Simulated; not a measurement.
**ZrSi: strain energy, fitted**

ZrSi, Cmcm, a = 3.772 Å, b = 9.961 Å, c = 3.770 Å. The structure is a COD entry; whether it is the stable form wasn't checked. The program: PBE, PAW, 420 eV, Γ-centred 10×4×10 mesh on 8 atoms, Gaussian smearing 0.10 eV; no spin polarisation. Series: uniaxial strain along a, with b, c and atoms relaxed; x is the strain in per cent. y is the free energy over the unstrained cell, V0 = 17.705 Å³/atom.

```tsv
x (%)	y (meV/atom)
-4.5	19.29
-3.0	8.33
-1.5	2.09
0.0	0.00
1.5	1.69
3.0	7.10
4.5	?
```

**Question.** Fit y = c2 x² + c3 x³ to the other rows, turn c2 into a modulus, and predict the missing energy.

**Answer.** Least squares on the rows shown. y = 0.85392 x² − 0.022141 x³. In eV per unit strain² c2 is 8.539; this is Young's modulus along the axis (E = ½ Y V0 ε²): 2 × 8.539 × 160.2 / (17.705) = 155 GPa. The unstrained cell keeps some stress along the strain, worth a slope of -0.07 meV/atom per %, which the form leaves out. At x = 4.5 the fit asked for gives 15.27 meV/atom. The run gave 16.13 meV/atom, so the fit is 0.86 meV/atom too low, 4.5 % of the span of the series, against an rms of 0.08 meV/atom on the fitted rows. The row lies outside the fitted range. With a term in x⁴ added, a fit to the same known rows predicts 15.11 meV/atom, no real gain.

Wall-clock times with 8 atoms in the input, where recorded: PBE single point, 28 s; PBE cell relaxation (6 runs), 2.7 to 4.3 min each. They ran on one thread of Arm Neoverse V2. The times give a sense of scale, and aren't a controlled comparison. The hosts were shared, so the times are rough. The program was a development build.
